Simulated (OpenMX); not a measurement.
Crystal: ZnNi.

```xyz
2
Lattice="2.7542 0.0000 0.0000 0.0000 2.7542 0.0000 0.0000 0.0000 3.2140" Properties=species:S:1:pos:R:3 pbc="T T T"
Zn    1.3771    1.3771    1.6070
Ni    0.0000    0.0000    0.0000
```

* Program: OpenMX 3.8.5
* Task: single point
* Functional: PBE
* Potentials or basis: OpenMX 2013 PBE set, Zn6.0H-s3p2d2, Ni6.0H-s3p2d2, grid cutoff 500 Ry
* k mesh: 11 × 11 × 9
* Occupations: fermi-dirac, width 0.05 eV
* Spin: collinear spin, ferromagnetic start
* Starting moments: [0.0, 1.0] μB

On this cell: pressure 0.6 GPa; largest force under 0.003 eV/Å; net moment 0.00 μB per cell; band gap on the k mesh none (metal or under the smearing width).

The same run follows on a disturbed copy (atoms moved at random, drawn with an rms of 0.05 Å):

```
Zn Ni
1.0
     2.75418    0.00000    0.00000
     0.00000    2.75418    0.00000
     0.00000    0.00000    3.21400
Zn Ni
1 1
Direct
  0.48551 0.49904 0.49422
  0.00326 0.98604 0.99205
```

Question: What changes?

Answer: The energy (extrapolated to zero smearing) moves by +5.5 meV/atom; pressure 1.0 GPa; largest force 0.390 eV/Å; net moment 0.00 μB per cell; band gap on the k mesh none (metal or under the smearing width).

Forces on the atoms (eV/Å):
```
Zn   0.300 -0.230 -0.096
Ni  -0.302  0.226  0.077
```

Caveats: the basis of atomic orbitals isn't converged, which shifts pressures, moduli and gaps.

Cost: two timed runs behind this (PBE single point; inputs of 2 atoms) needed 3.9 min of wall time each, on one thread of Arm Neoverse V2. Launch command: `openmx ZnNi.dat -nt 1 > ZnNi.std`. The hosts were shared with other jobs, which can slow a run.
